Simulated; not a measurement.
The system is Ti2Sn.

```
CELL_PARAMETERS angstrom
4.65300 0.00000 0.00000
-2.32650 4.02962 0.00000
0.00000 0.00000 5.70000
ATOMIC_POSITIONS crystal
Sn 0.66667 0.33333 0.75000
Sn 0.33333 0.66667 0.25000
Ti 0.00000 0.00000 0.50000
Ti 0.00000 0.00000 0.00000
Ti 0.66667 0.33333 0.25000
Ti 0.33333 0.66667 0.75000
```

```yaml
Program: an electronic-structure code
Task: single point
Functional: PBEsol
Potentials_or_basis: all-electron LAPW, scalar-relativistic
Cutoff: 265 eV (chosen from the basis error)
Basis_error_allowed: 0.001 eV/atom
k_mesh: 7 × 7 × 5
Occupations: fermi-dirac, width 0.05 eV
Spin: no spin polarisation
```

On this cell: pressure -0.5 GPa; largest force under 0.003 eV/Å.

The same run follows on a disturbed copy (atoms moved at random, drawn with an rms of 0.05 Å):

```
Sn Ti
1.0
     4.65300    0.00000    0.00000
    -2.32650    4.02962    0.00000
     0.00000    0.00000    5.70000
Sn Ti
2 4
Cartesian
  2.3712 1.3762 4.2532
  -0.0125 2.6375 1.4166
  0.0083 -0.0262 2.8532
  0.0178 -0.0429 0.0014
  2.3381 1.3245 1.4491
  0.0139 2.7030 4.2841
```

Task: What does the disturbed cell give?

Result: The energy moves by +5.7 meV/atom; pressure -0.4 GPa; largest force 0.644 eV/Å.

Forces on the atoms (eV/Å):
```
Sn  -0.373 -0.415  0.322
Sn   0.318  0.324  0.087
Ti   0.038  0.059  0.005
Ti  -0.030  0.162  0.042
Ti  -0.205 -0.212 -0.301
Ti   0.253  0.082 -0.156
```

Stress tensor (GPa, compression positive):
```
 2.39  0.70  0.01
 0.70  1.54  0.00
 0.01  0.00 -5.03
```

Timing: of two timed runs behind this (PBEsol single point; inputs of 6 atoms), the shorter took 11 s of wall time and the longer 2.5 min, on 4 threads of Arm Neoverse V2. Launch command: `dft run input.yaml --threads 4 --pin off --max-ram 12288MiB --backend cpu --events-out ev --progress --plain --runs-dir out`. The hosts were shared with other jobs. The program was a development build.
